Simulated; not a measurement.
NbN — field gradients at the nuclei

The cell is a COD entry, whose atoms a relaxation with PBE at fixed cell left in place.

```cif
data_structure
_symmetry_space_group_name_H-M 'P 1'
_symmetry_Int_Tables_number 1
_cell_length_a 2.9670
_cell_length_b 2.9670
_cell_length_c 5.5380
_cell_angle_alpha 90.000
_cell_angle_beta 90.000
_cell_angle_gamma 120.000
_cell_volume 42.22
loop_
_atom_site_label
_atom_site_type_symbol
_atom_site_fract_x
_atom_site_fract_y
_atom_site_fract_z
_atom_site_occupancy
Nb1 Nb 0.33333 0.66667 0.25000 1
Nb2 Nb 0.66667 0.33333 0.75000 1
N3 N 0.00000 0.00000 0.00000 1
N4 N 0.00000 0.00000 0.50000 1
```

Atoms are numbered from 1 in the order listed; like atoms form one site, named after its first atom.

Level of theory: DFT, PBE, plane waves and PAW, scalar-relativistic, collinear spin, 420 eV cutoff, Γ-centred 18×18×9 k-points, Fermi–Dirac smearing 0.05 eV. Start moments as typed (μB): 2 on each Nb, none on the rest.

V_zz is the principal component of the electric field gradient with the largest magnitude, η = (V_xx − V_yy)/V_zz and C_Q = eQV_zz/h.

⁹³Nb: I = 9/2, Q = -320.0 mb; ¹⁴N: I = 1, Q = 20.44 mb. Quadrupole moments are those of Pyykkö's year-2017 table.

Question: What field gradients does the calculation give at each kind of site?

Answer: 

| site | atoms (order as listed) | first shell | V_zz (10²¹ V/m²) | η | C_Q (MHz) |
| --- | --- | --- | --- | --- | --- |
| Nb | 1, 2 | 6 N at 2.20 Å | 3.83 | 0.00 | -29.6 |
| N | 3, 4 | 6 Nb at 2.20 Å | -0.80 | 0.00 | -0.395 |

An axis of threefold or higher order runs through Nb and N, so V_zz lies along it and η is zero.

At this cell the PBE pressure is 5 GPa, so with PBE the cell would grow if it were relaxed. With no gap above 0.1 eV, as in a metal, the gradients can converge slowly in k. Without spin–orbit coupling (the program notes it for Nb) the gradients can shift by some per cent, and by up to a factor of two, as the program warns. The start moments die out, and the run ends without spin.

The relaxation (1 step) took 16 s of wall time (16 s of CPU time) and 0.64 GiB at its peak, on 1 thread of AMD EPYC 9R14 (Zen 4) (x86_64; 16 cores open to the job, memory cap 3.0 GiB, no GPU), a shared host with a load of 0.3 a core.
